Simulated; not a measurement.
A 4-atom cell of BaAlSiH (P3m1) from a materials database, relaxed with r2SCAN. Space group P3m1 (No. 156), trigonal; conventional cell a = 4.319 Å, c = 5.253 Å, 21.22 Å³ an atom. Ba has 3 H at 2.59 Å and 6 Si at 3.47–3.78 Å; Al has 1 H at 1.73 Å and 3 Si at 2.53 Å; Si has 3 Al at 2.53 Å and 6 Ba at 3.47–3.78 Å; H has 1 Al at 1.73 Å and 3 Ba at 2.59 Å.

The axes x, y and z are those of this cell:
```
CELL_PARAMETERS angstrom
4.31893 0.00000 0.00000
-2.15947 3.74031 0.00000
0.00000 0.00000 5.25328
ATOMIC_POSITIONS crystal
Ba 0.00000 0.00000 0.00136
Al 0.66667 0.33333 0.46351
Si 0.33333 0.66667 0.54302
H 0.66667 0.33333 0.13501
```

Unstrained: PBE gives an indirect gap of 0.741 eV, from k = (-0.039, 0.018, -1/2) to k = (0, -0.458, -0.146); the least direct gap is 1.186 eV at k = (0, 0.417, 1/6). r2SCAN gives an indirect gap of 0.965 eV, from k = (-0.039, 0.018, -1/2) to k = (0, -0.458, -0.146); the least direct gap is 1.394 eV at k = (0, 0.417, 1/6). HSE06 gives an indirect gap of 1.197 eV, from k = (-0.039, 0.018, -1/2) to k = (0, -0.458, -0.146); the least direct gap is 1.642 eV at k = (0, 0.417, 1/6). Meshes: PBE 12×12×6, r2SCAN 12×12×6, HSE06 6×6×4. Strains are changes of length per length. After each strain the atoms were relaxed again with r2SCAN in this cell and within any symmetry left, so distortions that break it or need a larger cell weren't tested; points keep the names that they have in the unstrained zone. No spin polarisation and no zero-point or thermal motion.

Question: Estimate what uniaxial -4.95 % along z, other directions held does to the gap.

Answer: PBE: the gap goes from 0.741 to 0.658 eV (-0.083 eV); the edges go from (-0.039, 0.018, -1/2) → (0, -0.458, -0.146) to (-0.034, 0.016, -1/2) → (0, 0.456, 1/6). r2SCAN: the gap goes from 0.965 to 0.876 eV (-0.089 eV); the edges go from (-0.039, 0.018, -1/2) → (0, -0.458, -0.146) to (-0.034, 0.016, -1/2) → (0, 0.456, 1/6). HSE06: the gap goes from 1.197 to 1.110 eV (-0.087 eV); the edges go from (-0.039, 0.018, -1/2) → (0, -0.458, -0.146) to (-0.034, 0.016, -1/2) → (0, 0.456, 1/6). The r2SCAN energy rises by 13.0 meV an atom.

Question: Estimate what isotropic +5.78 % on every length does to the gap.

Answer: PBE: the gap goes from 0.741 to 0.688 eV (-0.053 eV); the edges go from (-0.039, 0.018, -1/2) → (0, -0.458, -0.146) to (-0.049, 0.023, -1/2) → M. r2SCAN: the gap goes from 0.965 to 0.887 eV (-0.078 eV); the edges go from (-0.039, 0.018, -1/2) → (0, -0.458, -0.146) to (-0.049, 0.023, -1/2) → M. HSE06: the gap goes from 1.197 to 1.116 eV (-0.081 eV); the edges go from (-0.039, 0.018, -1/2) → (0, -0.458, -0.146) to (-0.049, 0.023, -1/2) → M. The r2SCAN energy rises by 91.4 meV an atom.

Question: Estimate what uniaxial +4.56 % along x, other directions held does to the gap.

Answer: PBE: the gap goes from 0.741 to 0.525 eV (-0.216 eV); the edges go from (-0.039, 0.018, -1/2) → (0, -0.458, -0.146) to (-0.052, 0.026, -1/2) → (0, -0.461, -0.154). r2SCAN: the gap goes from 0.965 to 0.744 eV (-0.221 eV); the edges go from (-0.039, 0.018, -1/2) → (0, -0.458, -0.146) to (-0.052, 0.026, -1/2) → (0, -0.461, -0.154). HSE06: the gap goes from 1.197 to 0.976 eV (-0.221 eV); the edges go from (-0.039, 0.018, -1/2) → (0, -0.458, -0.146) to (-0.052, 0.026, -1/2) → (0, -0.461, -0.154). The r2SCAN energy rises by 16.7 meV an atom.

Question: Apply uniaxial -0.33 % along y, other directions held. How far does the gap move, against the unstrained cell?

Answer: PBE: the gap goes from 0.741 to 0.735 eV (-0.006 eV); the edges go from (-0.039, 0.018, -1/2) → (0, -0.458, -0.146) to (-0.016, -0.023, -0.497) → (0, -0.458, -0.148). r2SCAN: the gap goes from 0.965 to 0.961 eV (-0.004 eV); the edges go from (-0.039, 0.018, -1/2) → (0, -0.458, -0.146) to (-0.016, -0.023, -0.497) → (0, -0.458, -0.148). HSE06: the gap goes from 1.197 to 1.192 eV (-0.005 eV); the edges go from (-0.039, 0.018, -1/2) → (0, -0.458, -0.146) to (-0.016, -0.023, -0.497) → (0, -0.458, -0.148). The r2SCAN energy rises by 0.1 meV an atom.

The runs are scalar-relativistic, without spin-orbit coupling.

Where an edge lies off the special points, it is a point of the mesh or the k point where a search put PBE's edge or least direct gap, reused for the other functionals, whose own edges may lie a little apart.

Coordinates of k points refer to the reciprocal vectors of the primitive cell of the runs.

The meshes of the hybrids are coarse, so their gaps aren't converged to the digits shown.

Wall times with 4 atoms in the input: PBE single point (5 runs), 7.5 to 20 s each; r2SCAN single point (5 runs), 16 to 43 s each; HSE06 single point (5 runs), 1.9 to 3.3 min each. They ran on 4 threads of Arm Neoverse N1. Launch command: `dft run input.yaml --threads 4 --pin off --max-ram 4608MiB --backend cpu --events-out ev --progress --plain --runs-dir out`. The times give a sense of scale, and aren't a controlled comparison. The hosts were shared, and the program was a development build.
